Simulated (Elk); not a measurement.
# PbSe (Clausthalite) (Fm-3m) in Elk: optical spectrum with PBE

Aim: the optical spectrum of PbSe (Clausthalite) with PBE.

All numbers are computed with Elk 11.2.3 (patched build); they aren't measurements. Logs are shortened: lines on timing, memory, paths and dates and some standing lists are left out, and cuts for length are marked.

**The experiment to reproduce.**

A printed reference work, monograph reports, for a bulk crystal of PbSe at 300 K: band gap 0.28 eV (direct).

The results are compared with them further down.

## (1) The structure

The structure is cubic, space group Fm-3m (No. 225). Conventional cell: a = 6.121 Å, b = 6.121 Å, c = 6.121 Å, α = 90.00°, β = 90.00°, γ = 90.00°. Pb (site symmetry m-3m) is surrounded by 6 Se at 3.06 Å. Se (site symmetry m-3m) is surrounded by 6 Pb at 3.06 Å.

## (2) Optical spectrum, PBE

elk.in

```
tasks
  0
  120
  121

xctype
  20

rgkmax
  8.0

gmaxvr
  14.0

lmaxapw
  9

lmaxo
  8

nrmtscf
  1.5

lorbcnd
  .true.

nempty
  12

epspot
  1e-06

epsengy
  1e-05

maxscl
  120

stype
  3

swidth
  0.007349864

wplot
  120 100 0
  0.0 0.6

optcomp
  1 1
  2 2
  3 3

sppath
  './'

avec
  0.00000000000 5.78379026334 5.78379026334
  5.78379026334 0.00000000000 5.78379026334
  5.78379026334 5.78379026334 0.00000000000

atoms
  2
  'Pb.in'
  1
  0.0000000000 0.0000000000 0.0000000000   0.000 0.000 0.000
  'Se.in'
  1
  0.5000000000 0.5000000000 0.5000000000   0.000 0.000 0.000

ngridk
  8 8 8

vkloff
  0.25 0.5 0.625
```

Pb.in

```
 'Pb'                                       : spsymb
 'lead'                                     : spname
  -82.0000                                  : spzn
   377702.4943                              : spmass
  0.220863E-06    2.8000    53.2955    700    : rminsp, rmt, rmaxsp, nrmt
  24                                        : nstsp
   1   0   1   2.00000  T                   : nsp, lsp, ksp, occsp, spcore
   2   0   1   2.00000  T
   2   1   1   2.00000  T
   2   1   2   4.00000  T
   3   0   1   2.00000  T
   3   1   1   2.00000  T
   3   1   2   4.00000  T
   3   2   2   4.00000  T
   3   2   3   6.00000  T
   4   0   1   2.00000  T
   4   1   1   2.00000  T
   4   1   2   4.00000  T
   4   2   2   4.00000  T
   4   2   3   6.00000  T
   4   3   3   6.00000  T
   4   3   4   8.00000  T
   5   0   1   2.00000  T
   5   1   1   2.00000  T
   5   1   2   4.00000  T
   5   2   2   4.00000  F
   5   2   3   6.00000  F
   6   0   1   2.00000  F
   6   1   1   1.00000  F
   6   1   2   1.00000  F
   1                                        : apword
    0.1500   0  F                           : apwe0, apwdm, apwve
   0                                        : nlx
   5                                        : nlorb
   0   2                                    : lorbl, lorbord
    0.1500   0  F                           : lorbe0, lorbdm, lorbve
    0.1500   1  F
   1   2                                    : lorbl, lorbord
    0.1500   0  F                           : lorbe0, lorbdm, lorbve
    0.1500   1  F
   2   2                                    : lorbl, lorbord
    0.1500   0  F                           : lorbe0, lorbdm, lorbve
    0.1500   1  F
   2   2                                    : lorbl, lorbord
    0.1500   0  F                           : lorbe0, lorbdm, lorbve
   -0.7322   0  T
   0   2                                    : lorbl, lorbord
    0.1500   0  F                           : lorbe0, lorbdm, lorbve
   -0.4439   0  T
```

Se.in

```
 'Se'                                       : spsymb
 'selenium'                                 : spname
  -34.0000                                  : spzn
   143935.2749                              : spmass
  0.342997E-06    2.4000    37.1314    500    : rminsp, rmt, rmaxsp, nrmt
  12                                        : nstsp
   1   0   1   2.00000  T                   : nsp, lsp, ksp, occsp, spcore
   2   0   1   2.00000  T
   2   1   1   2.00000  T
   2   1   2   4.00000  T
   3   0   1   2.00000  T
   3   1   1   2.00000  T
   3   1   2   4.00000  T
   3   2   2   4.00000  F
   3   2   3   6.00000  F
   4   0   1   2.00000  F
   4   1   1   2.00000  F
   4   1   2   2.00000  F
   1                                        : apword
    0.1500   0  F                           : apwe0, apwdm, apwve
   0                                        : nlx
   5                                        : nlorb
   0   2                                    : lorbl, lorbord
    0.1500   0  F                           : lorbe0, lorbdm, lorbve
    0.1500   1  F
   1   2                                    : lorbl, lorbord
    0.1500   0  F                           : lorbe0, lorbdm, lorbve
    0.1500   1  F
   2   2                                    : lorbl, lorbord
    0.1500   0  F                           : lorbe0, lorbdm, lorbve
    0.1500   1  F
   2   2                                    : lorbl, lorbord
    0.1500   0  F                           : lorbe0, lorbdm, lorbve
   -1.9444   0  T
   0   2                                    : lorbl, lorbord
    0.1500   0  F                           : lorbe0, lorbdm, lorbve
   -0.6402   0  T
```

Potentials or basis: APW+lo with conduction local orbitals.

Launch:

```bash
OMP_NUM_THREADS=4 elk
```

INFO.OUT:

```text
┌─────────────────────────┐
│ Elk code version 11.2.3 │
└─────────────────────────┘

All units are atomic (Hartree, Bohr, etc.)

┌─────────────────────────────────────────────────┐
│ Ground-state run starting from atomic densities │
└─────────────────────────────────────────────────┘

Lattice vectors :
   0.000000000       5.783790263       5.783790263
   5.783790263       0.000000000       5.783790263
   5.783790263       5.783790263       0.000000000

Reciprocal lattice vectors :
 -0.5431719531      0.5431719531      0.5431719531
  0.5431719531     -0.5431719531      0.5431719531
  0.5431719531      0.5431719531     -0.5431719531

Unit cell volume      :    386.9613621
Brillouin zone volume :   0.6410206230

Muffin-tin inner radius fraction :   0.1000000000E-01

Nuclei treated as point charges

Species : 1 (Pb)
 parameters loaded from : Pb.in
 name : lead
 nuclear charge    :   -82.00000000
 electronic charge :    82.00000000
 atomic mass :    377702.4943
 muffin-tin radius :    2.800000000
 number of radial points in muffin-tin :   1049
 inner part over the whole radius :   0.9991470427E-02
 number on inner part of muffin-tin    :    761
 approximate nuclear radius :   0.1047603524E-03
 number of mesh points to nuclear radius :    412
 atomic positions (lattice), magnetic fields (Cartesian) :
  1 :   0.00000000  0.00000000  0.00000000    0.00000000  0.00000000  0.00000000

Species : 2 (Se)
 parameters loaded from : Se.in
 name : selenium
 nuclear charge    :   -34.00000000
 electronic charge :    34.00000000
 atomic mass :    143935.2749
 muffin-tin radius :    2.400000000
 number of radial points in muffin-tin :    749
 inner part over the whole radius :   0.9801999982E-02
 number on inner part of muffin-tin    :    535
 approximate nuclear radius :   0.7785908700E-04
 number of mesh points to nuclear radius :    271
 atomic positions (lattice), magnetic fields (Cartesian) :
  1 :   0.50000000  0.50000000  0.50000000    0.00000000  0.00000000  0.00000000

Total number of atoms per unit cell :    2
Total muffin-tin volume :    149.8581584
 ratio of muffin-tin to unit cell volume :   0.3872690481

Spin treatment :
 spin-unpolarised

Number of Bravais lattice symmetries :   48
Number of crystal symmetries         :   48
Crystal has inversion symmetry
Real symmetric eigensolver will be used

k-point grid :      8     8     8
k-point offset :   0.2500000000      0.5000000000      0.6250000000
k-point set is reduced with full crystal symmetry group
Total number of k-points :      512

Muffin-tin radius times maximum |G+k| :    8.000000000
 using average radius
Maximum |G+k| for APW functions       :    3.076923077
Maximum (1/2)|G+k|²                   :    4.733727811
Maximum |G| for potential and density :    14.00000000
Constant for pseudocharge density :   10
 order of it for each species :   17  17
 order of it for pair densities of each species (exact exchange by exxq0 0: 19) :   15  11
Radial integration step length :    1

G-vector grid sizes :     40    40    40
Number of G-vectors :    18053

Maximum angular momentum used for
 APW functions            :    9
 outer part of muffin-tin :    8
 inner part of muffin-tin :    2

Total nuclear charge    :   -116.0000000
Total core charge       :    86.00000000
Total valence charge    :    30.00000000
Total excess charge     :    0.000000000
Total electronic charge :    116.0000000

Effective Wigner radius, rₛ :   0.9269159062

Number of empty states         :     24
Total number of valence states :     40
Total number of core states    :     86

Conduction state local-orbitals added automatically
Third-order local-orbitals added for an l without core states : F
Total number of local-orbitals :    192

Exchange-correlation functional :     20     0     0
 Perdew-Burke-Ernzerhof, Phys. Rev. Lett. 77, 3865 (1996)
 gradient requirement :    1
 generalised gradient approximation (GGA)

Smearing type :    3
 Fermi-Dirac
Smearing width :   0.7349864000E-02
Effective electronic temperature (K) :    2320.903487

Mixing type :    3
[... 11 lines left out ...]

Energies :
 Fermi                       :     0.65074122322356E-01
 sum of occupied eigenvalues :     -14367.373283611
 electron kinetic            :      26858.984036819
 core electron kinetic       :      26521.719076357
 Coulomb                     :     -49740.067730022
 Coulomb potential           :     -40590.202833043
 nuclear-nuclear             :     -1824.2822521904
 electron-nuclear            :     -55269.711604780
 Madelung                    :     -29444.966313500
 xc potential                :     -636.15448738710
 exchange                    :     -471.70259925571
 correlation                 :     -6.7162867794867
 electron entropic           :    -0.45264651382596E-03
 total energy                :     -23359.503031885

Density of states at Fermi energy :    1.649164661
 (states/Hartree/unit cell)

Estimated indirect band gap :   0.3394253833E-01
 from k-point 293 to k-point 293
Estimated direct band gap   :   0.3394253833E-01
 at k-point 293

Charges :
 core                        :    86.00000000
 valence                     :    30.00000000
 interstitial                :    3.301092711
 muffin-tins (core leakage)
  species : 1 (Pb)
   atom 1                    :    80.02826918     (  0.1220306665E-02)
  species : 2 (Se)
   atom 1                    :    32.67063811     (  0.5643856055E-04)
 total in muffin-tins        :    112.6989073
 total calculated charge     :    115.9986588
 total charge                :    116.0000000
 error                       :   0.1341209624E-02

┌─────────────────┐
│ Loop number : 2 │
└─────────────────┘

Energies :
 Fermi                       :     0.66286514773497E-01
 sum of occupied eigenvalues :     -14367.274695749
 electron kinetic            :      26858.175110306
 core electron kinetic       :      26521.110538653
 Coulomb                     :     -49740.064485406
 Coulomb potential           :     -40590.145262561
 nuclear-nuclear             :     -1824.2822521904
 electron-nuclear            :     -55269.758809492
 Madelung                    :     -29444.991854126
 xc potential                :     -635.30454349439
 exchange                    :     -471.70190117324
 correlation                 :     -6.7163369470761
 electron entropic           :    -0.45707400150525E-03
 total energy                :     -23360.308070294

Density of states at Fermi energy :    1.667122408
 (states/Hartree/unit cell)

Estimated indirect band gap :   0.3379686232E-01
 from k-point 293 to k-point 293
Estimated direct band gap   :   0.3379686232E-01
 at k-point 293

Charges :
 core                        :    86.00000000
 valence                     :    30.00000000
 interstitial                :    3.302610449
 muffin-tins (core leakage)
  species : 1 (Pb)
   atom 1                    :    80.03147622     (  0.1219267281E-02)
  species : 2 (Se)
   atom 1                    :    32.66591333     (  0.5647024344E-04)
 total in muffin-tins        :    112.6973896
 total calculated charge     :    115.9986599
 total charge                :    116.0000000
 error                       :   0.1340077740E-02

RMS change in Kohn-Sham potential (target) :   0.1675345381     (  0.1000000000E-05)
Absolute change in total energy (target)   :   0.8050384094     (  0.1000000000E-04)

[... 13 loops left out; their totals and residuals stand in TOTENERGY.OUT and RMSDVS.OUT ...]

┌──────────────────┐
│ Loop number : 16 │
└──────────────────┘

Energies :
 Fermi                       :     0.19906890959082
 sum of occupied eigenvalues :     -14353.669427426
 electron kinetic            :      26858.592549857
 core electron kinetic       :      26520.402676896
 Coulomb                     :     -49739.141129217
 Coulomb potential           :     -40586.767743661
 nuclear-nuclear             :     -1824.2822521904
 electron-nuclear            :     -55270.922697971
 Madelung                    :     -29445.757257386
 xc potential                :     -625.49423362064
 exchange                    :     -471.67370400087
 correlation                 :     -6.7181903718006
 electron entropic           :    -0.71356438806299E-03
 total energy                :     -23358.941187297

Density of states at Fermi energy :    2.707687969
 (states/Hartree/unit cell)

Estimated indirect band gap :   0.2815055768E-01
 from k-point 293 to k-point 293
Estimated direct band gap   :   0.2815055768E-01
 at k-point 293

Charges :
 core                        :    86.00000000
 valence                     :    30.00000000
 interstitial                :    3.329799117
 muffin-tins (core leakage)
  species : 1 (Pb)
   atom 1                    :    80.20321616     (  0.1171421610E-02)
  species : 2 (Se)
   atom 1                    :    32.46698472     (  0.5694027796E-04)
 total in muffin-tins        :    112.6702009
 total calculated charge     :    115.9987154
 total charge                :    116.0000000
 error                       :   0.1284638384E-02

RMS change in Kohn-Sham potential (target) :   0.1747069109E-07 (  0.1000000000E-05)
Absolute change in total energy (target)   :   0.7223963621E-05 (  0.1000000000E-04)

Convergence targets achieved

┌──────────────────┐
│ Loop number : 17 │
└──────────────────┘

Energies :
 Fermi                       :     0.19906891114084
 sum of occupied eigenvalues :     -14353.669427295
 electron kinetic            :      26858.592549514
 core electron kinetic       :      26520.402676524
 Coulomb                     :     -49739.141129167
 Coulomb potential           :     -40586.767743532
 nuclear-nuclear             :     -1824.2822521904
 electron-nuclear            :     -55270.922697900
 Madelung                    :     -29445.757257401
 xc potential                :     -625.49423327715
 exchange                    :     -471.67370399821
 correlation                 :     -6.7181903723427
 electron entropic           :    -0.71356445557944E-03
 total energy                :     -23358.941187588

Density of states at Fermi energy :    2.707688292
 (states/Hartree/unit cell)

Estimated indirect band gap :   0.2815055578E-01
 from k-point 293 to k-point 293
Estimated direct band gap   :   0.2815055578E-01
 at k-point 293

Charges :
 core                        :    86.00000000
 valence                     :    30.00000000
 interstitial                :    3.329799112
 muffin-tins (core leakage)
  species : 1 (Pb)
   atom 1                    :    80.20321616     (  0.1171421604E-02)
  species : 2 (Se)
   atom 1                    :    32.46698473     (  0.5694027958E-04)
 total in muffin-tins        :    112.6702009
 total calculated charge     :    115.9987154
 total charge                :    116.0000000
 error                       :   0.1284638383E-02

┌──────────────────────────────┐
│ Self-consistent loop stopped │
└──────────────────────────────┘

Warning : core states of species 1 leak from the muffin-tin :   0.1171421604E-02

Wrote STATE.OUT
```

Wall time 4.9 min (4 threads of Arm Neoverse N1, shared host); peak memory 0.33 GiB.

What came out:

```yaml
Free_energy: -635629.1710 eV
Band_gap_on_the_k_mesh: 0.77 eV, direct
```

Dielectric function (mean over the directions given):
```tsv
energy (eV)	real part	imaginary part
0.27	22.40	0.65
0.82	24.92	4.54
1.36	25.74	9.35
1.90	26.80	19.91
2.45	10.53	36.40
2.99	-6.60	22.88
3.54	-8.21	15.10
4.08	-7.20	8.06
4.63	-5.03	5.20
5.17	-3.29	3.67
5.71	-1.97	3.22
6.26	-0.95	2.80
6.80	-0.48	3.36
7.35	-0.43	3.04
7.89	-0.46	3.72
8.44	-1.39	3.09
8.98	-1.11	2.31
9.52	-1.03	2.31
10.07	-1.02	1.96
10.61	-0.94	1.73
11.16	-0.81	1.51
11.70	-0.79	1.30
12.25	-0.70	1.10
12.79	-0.59	0.91
13.33	-0.53	0.75
13.88	-0.36	0.54
14.42	-0.16	0.47
14.97	-0.04	0.41
15.51	0.11	0.36
16.19	0.22	0.36
```

Caveat: the basis isn't converged for spectra; spectra need much finer meshes, so this one isn't converged; independent-particle spectra lack excitons; spin-orbit coupling is left out, which as a rule narrows the gap of such compounds by several tenths of an eV; some core charge leaks from the spheres.

## (3) The reference run

An earlier run on the cell as given: functional PBE; potentials or basis APW+lo converged; rgkmax 10; k mesh 8 × 8 × 8; occupations fermi-dirac, width 0.05 eV; no spin polarisation.

* Band gap on the k mesh: 0.29 eV, direct

## (4) Against experiment

Step 2. Measured gap of PbSe: 0.28 eV (direct; 300 K; a printed reference work, monograph). This calculation gives 0.77 eV (+0.49 eV). 2 values of this kind are on record (0.15 to 0.28 eV); this one was drawn at random. Spin-orbit coupling on Pb, Se is left out. The value is that of PBE on a finite k mesh, which can miss the band edges, without temperature or zero-point motion.
